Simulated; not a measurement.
## Trial inputs on CdO

All trials start from this input:

```yaml
crystal:
  lattice:
    - [0.0, 2.3609927699, 2.3609927699]
    - [2.3609927699, 0.0, 2.3609927699]
    - [2.3609927699, 2.3609927699, 0.0]
  atoms:
    - { symbol: Cd, position: [0.0, 0.0, 0.0] }
    - { symbol: O, position: [0.5, 0.5, 0.5] }
basis:
  ecutwfc: 420
kpoints:
  mp_grid: { grid: [6, 6, 6] }
hamiltonian:
  xc: pbe
scf:
  occupations: { method: gaussian, width: 0.1 }
output:
  forces: true
  stress: true
  eigenvalues: true
```

Command:

```bash
dft run input.yaml --threads 1 --pin off --max-ram 1331MiB --backend cpu --events-out ev --progress --plain --runs-dir out
```

The run converges in 6 SCF iterations on 16 irreducible k-points: pressure 3.95 GPa, no gap.

These settings were drawn at random to show what each does; none of the numbers is a converged property of the crystal. Each trial's input is given as a difference from the reference's; energies are extrapolated to zero smearing where there is one, and pressure is positive in compression. Charged cells sit in a uniform background, and their pressures hang on that convention.

Trial 1:

```diff
+total_charge: 0.1
 basis:
-  ecutwfc: 420
+  ecutwfc: 400
 hamiltonian:
+  hubbard: { sites: [{ species: Cd, l: d, u: 3.7, j: 0.76 }] }
 scf:
+  max_iter: 40
```

What happens?

The run converges in 8 SCF iterations on 16 irreducible k-points: pressure 4.12 GPa (with the neutralising background of the charged cell), no gap. It warns that the cutoff lies under the recommended one, 420 eV for these potentials; that the count of filled bands differs between k-points. Under a U the state reached may not be the lowest.

Trial 2 (volume scaled):

```diff
 crystal:
   lattice:
-    - [0.0, 2.3609927699, 2.3609927699]
-    - [2.3609927699, 0.0, 2.3609927699]
-    - [2.3609927699, 2.3609927699, 0.0]
+    - [0.0, 2.3185225105, 2.3185225105]
+    - [2.3185225105, 0.0, 2.3185225105]
+    - [2.3185225105, 2.3185225105, 0.0]
 hamiltonian:
+  dispersion: d4
 scf:
-  occupations: { method: gaussian, width: 0.1 }
+  occupations: { method: gaussian, width: 0.018 }
+  mixing: { algorithm: msr1, preconditioner: local_kerker, q_tf: 1.4 }
+  initial_density: { chi_scale: 0, normalization: atom }
+  max_iter: 76
```

What does the program give?

The run converges in 8 SCF iterations on 16 irreducible k-points: pressure 8.96 GPa, no gap.

Trial 3:

```diff
 crystal:
   lattice:
-    - [0.0, 2.3609927699, 2.3609927699]
-    - [2.3609927699, 0.0, 2.3609927699]
-    - [2.3609927699, 2.3609927699, 0.0]
+    - [0.0, 2.3119752888, 2.3119752888]
+    - [2.3119752888, 0.0, 2.3119752888]
+    - [2.3119752888, 2.3119752888, 0.0]
 kpoints:
-  mp_grid: { grid: [6, 6, 6] }
+  mp_grid: { grid: [2, 6, 5] }
 scf:
+  convergence: { dr2_threshold: "1e-11 eV" }
+  max_iter: 80
+accuracy: best
```

How does this run end?

The program refuses the input:

```text
Error: YAML parse error: error: line 23 column 1: unknown variant `best`, expected one of low, medium, high
```

Next try, with these keys changed back:

```diff
-accuracy: best
```

The run converges in 8 SCF iterations on 32 irreducible k-points: energy 134 meV per atom above the reference, pressure 15.72 GPa, no gap. It warns that the mesh lowers the symmetry.

Trial 4:

```diff
 basis:
-  ecutwfc: 420
+  ecutwfc: 30
+  xc_grid: 4
 hamiltonian:
-  xc: pbe
+  xc: rpbe
 scf:
-  occupations: { method: gaussian, width: 0.1 }
+  occupations: { method: cold, width: 0.054 }
+  max_iter: 65
```

How does this run end?

The program refuses the input:

```text
Error: inconsistent input (basis.ecutwfc, kpoints): the smallest per-k basis holds n_pw = 6 plane waves (k-point 12, counted from 0 among those solved) but the deck needs at least 14 band(s) per channel, and no run solves more bands than the smallest per-k basis has plane waves …
```

Next try, with these keys changed back:

```diff
 basis:
-  ecutwfc: 30
+  ecutwfc: 420
```

The run converges in 6 SCF iterations on 16 irreducible k-points: pressure 8.39 GPa, no gap.

Trial 5:

```diff
 crystal:
+  symmetry: { detect: false }
 scf:
+  max_iter: 30
+  convergence: { dr2_threshold: "1e-6 eV" }
+phonons:
+  method: fd
```

What does the program give?

The program refuses the input:

```text
Error: invalid value for `phonons.supercell`: required by the finite-displacement method on a deck with neither qmesh nor qpoints — the diagonal repeat sets the real-space truncation of the force constants; set supercell: [n1, n2, n3], or qmesh: [n1, n2 …
```

Next try, with these keys changed back:

```diff
-phonons:
-  method: fd
```

The run converges in 6 SCF iterations on 112 irreducible k-points: the reference's energy to 0.01 meV per atom, pressure 3.95 GPa, no gap. It warns that the SCF threshold is loose for the forces; that the SCF threshold is loose for the stress.

Trial 6:

```diff
+total_charge: -1
 scf:
+  max_iter: 30
+  convergence: { dr2_threshold: "1e-7 eV" }
```

What does the program give?

The run converges in 8 SCF iterations on 16 irreducible k-points: pressure 28.51 GPa (with the neutralising background of the charged cell), no gap. It warns that the SCF threshold is loose for the stress.

Trial 7:

```diff
 hamiltonian:
-  xc: pbe
+  xc: hse03
+  dispersion: d3bj
 scf:
-  occupations: { method: gaussian, width: 0.1 }
+  occupations: { method: cold }
+  n_extra_bands: 8
+  max_iter: 64
+magnetization:
+  spin_polarized: true
```

What happens?

The program refuses the input:

```text
Error: YAML parse error: error: line 14 column 7: hamiltonian.xc: unknown variant `hse03`, expected one of `lda`, `lda-pw`, `pw92`, `pbe`, `pbesol`, `rpbe`, `revpbe`, `blyp`, `pbe0`, `revpbe0`, `b3lyp`, `b3lyp5`, `hse06`, `wpbeh`, `hiss`, `lc_wpbe`, `cam_b3lyp`, `hf`, `r2scan` …
```

Next try, with these keys changed back:

```diff
 hamiltonian:
-  xc: hse03
+  xc: pbe
```

The run converges in 10 SCF iterations on 16 irreducible k-points: pressure 0.43 GPa, no gap, cell moment 0.00 μB. It warns that no starting moments were given; that the state wasn't tested for a lower one.

Trial 8:

```diff
 basis:
-  ecutwfc: 420
+  ecutwfc: 520
 scf:
+  max_iter: 60
```

What does the program give?

The run converges in 6 SCF iterations on 16 irreducible k-points: energy 4.09 meV per atom below the reference, pressure 3.94 GPa, no gap.